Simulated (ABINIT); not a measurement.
A run of ABINIT 10.8.3 (patched build) is set up as follows.

File run.abi:

```
# Datasets: ground state, then fixed potential
ndtset 2

# Pseudopotentials
pp_dirpath "./"
pseudos "Hg.GGA_PBE-JTH.xml, S.GGA_PBE-JTH.xml"

# Structure
acell 4.145 4.145 9.496 Angstrom
rprim
     1.0000000000     0.0000000000     0.0000000000
    -0.5000000000     0.8660254038     0.0000000000
     0.0000000000     0.0000000000     1.0000000000
ntypat 2
znucl 80 16
natom 6
typat 1 1 1 2 2 2
xred
     0.2802000000     0.2802000000     0.0000000000
     0.0000000000     0.7198000000     0.3333333333
     0.7198000000     0.0000000000     0.6666666667
     0.5111000000     0.5111000000     0.5000000000
     0.0000000000     0.4889000000     0.8333333333
     0.4889000000     0.0000000000     0.1666666667

# Plane-wave basis
ecut 20.0
pawecutdg 40.0
pawxcdev 0

# Exchange and correlation
ixc 11

# Bands and occupations
occopt 3
tsmear 0.00183747

# SCF cycle
nstep 100

# Output
iomode 3
prtwf 0
prteig 0
prtebands 0
enunit 1
prtden1 1
prtvha1 1
prtvclmb1 1
prtpot1 1

# Dataset 1
kptopt1 1
ngkpt1 8 8 3
nshiftk1 1
shiftk1 0.0 0.0 0.0
nband1 33
tolvrs1 1.0e-9

# Dataset 2: bands along G-M-K-G-A-L-H-A
iscf2 -2
getden2 1
nband2 39
nbdbuf2 4
tolwfr2 1.0e-11
kptopt2 -7
ndivsm2 8
prteig2 1
kptbounds2
     0.0000000000     0.0000000000     0.0000000000
     0.5000000000     0.0000000000     0.0000000000
     0.3333333333     0.3333333333     0.0000000000
     0.0000000000     0.0000000000     0.0000000000
     0.0000000000     0.0000000000     0.5000000000
     0.5000000000     0.0000000000     0.5000000000
     0.3333333333     0.3333333333     0.5000000000
     0.0000000000     0.0000000000     0.5000000000
```

Potentials or basis: JTH PAW PBE v2.0.

Command:

```console
$ abinit run.abi > log 2>&1
```

Question: Estimate the largest force.

Answer: 0.426 eV/Å.

Question: Predict the band gap on the k mesh.

Answer: 1.41 eV, indirect (least direct gap 1.44 eV).

Question: What does it give for the band gap along the path?

Answer: 1.41 eV, indirect (least direct gap 1.44 eV).

Question: What does it give for the pressure?

Answer: 4.5 GPa.

Stress tensor (GPa, compression positive):
```
4.31 0.00 0.00
0.00 4.31 0.00
0.00 0.00 4.89
```

Caveat: spin-orbit coupling is left out, which moves the levels of the heavy elements. PBE gaps usually lie below the measured ones, often by a third to a half.

Time and hardware: the PBE band structure behind this (6 atoms in its input) took 14 min of wall time on one thread of Arm Neoverse V2. The host was shared with other jobs.
